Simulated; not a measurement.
# W2B

**The experiment.** The Crystallography Open Database holds a cell as deposited of tetragonal W2B (space group I4/mcm), temperature not stated (1972, doi:10.1016/0022-5088(72)90028-8): a, c = 5.568, 4.744 Å, 12.26 Å³/atom.

The computed numbers are results of PBE, scalar-relativistic (no spin polarisation) in a plane-wave PAW code at 420 eV, Γ-centred 8×8×8 mesh, 0.05 eV Gaussian smearing. The datasets are the program's generated set soft_2.

```xyz
6
Lattice="-2.7913 2.7913 2.3937 2.7913 -2.7913 2.3937 2.7913 2.7913 -2.3937" Properties=species:S:1:pos:R:3 pbc="T T T"
B     0.0000    0.0000    1.1969
B     0.0000    0.0000    3.5906
W     0.9521    3.7434    0.0000
W     1.8392    0.9521    0.0000
W     1.8392   -0.9521    2.3937
W     0.9521    1.8392    2.3937
```

The chain of runs began from a cell as deposited in COD, expanded in volume.

The cell above was scaled in volume, and shape and atoms were relaxed at each volume within its symmetry. Energies are counted from the cell above.

Cell and atoms are those of this level's equilibrium.

```
V (Å³/atom)  ΔE (meV/atom)  P from the stress (GPa)
     11.750          42.50                    20.86
     11.936          21.92                    14.59
     12.185           5.30                     6.93
     12.433           0.00                     0.01
     12.682           4.90                    -6.23
     12.931          18.99                   -11.86
     13.304          55.43                   -19.27
     13.677         107.82                   -25.58
```

Question: Do the energies and the pressures agree? Compare −ΔE/ΔV between neighbouring points (1 meV/Å³ = 0.1602 GPa) with the mean of their pressures.

Answer: 
| interval (Å³/atom) | −ΔE/ΔV (GPa) | mean P (GPa) |
| --- | --- | --- |
| 11.75 to 11.94 | 17.7 | 17.7 |
| 11.94 to 12.18 | 10.7 | 10.8 |
| 12.18 to 12.43 | 3.4 | 3.5 |
| 12.43 to 12.68 | -3.2 | -3.1 |
| 12.68 to 12.93 | -9.1 | -9.0 |
| 12.93 to 13.30 | -15.7 | -15.6 |
| 13.30 to 13.68 | -22.5 | -22.4 |
They differ by 0.09 GPa at most.

Question: What do the two routes give for V0, B0 and B0′?

Answer: A third-order Birch–Murnaghan fit of the energies: V0 = 12.43 Å³/atom, B0 = 328 GPa, B0′ = 4.2. A polynomial of P in ln V, with B = −dP/d ln V at P = 0: V0 = 12.43 Å³/atom, B0 = 328 GPa, B0′ = 4.1.

B0·V0 = 327.9 GPa × 12.43 Å³ = 25.45 eV/atom sets the scale: near the minimum ΔE ≈ ½ B0 V0 x², with x = V/V0 − 1, and a pressure of 3.3 GPa squeezes the volume by about 1 %. At the ends of the curve: x = −5.5 % predicts 38.5 meV/atom and the run gives 42.5; x = +10.0 % predicts 127.1 meV/atom and the run gives 107.8. The curve is steeper than the parabola on the compressed side and flatter on the expanded side: the bulk modulus rises with pressure.

**Comparison.** The computed cell (5.583, 4.787 Å, 12.43 Å³/atom) differs from the database's by +1.4 % in volume, about +0.5 % in length. PBE usually overestimates volumes by a few per cent.

For elements this heavy, spin–orbit coupling would shift levels and gaps; it isn't included here. The run is a metal.

Wall times with 6 atoms in the input, where recorded: PBE fixed-volume relaxation (7 runs), 9.6 to 12 s each; PBE single point, 28 s. They ran on 4 threads of Arm Neoverse V2. Launch command: `dft run input.yaml --threads 4 --pin off --max-ram 7168MiB --backend cpu --events-out ev --progress --plain --runs-dir out`. Each time covers all that its run computed. The hosts were shared with other jobs. The program was a development build.
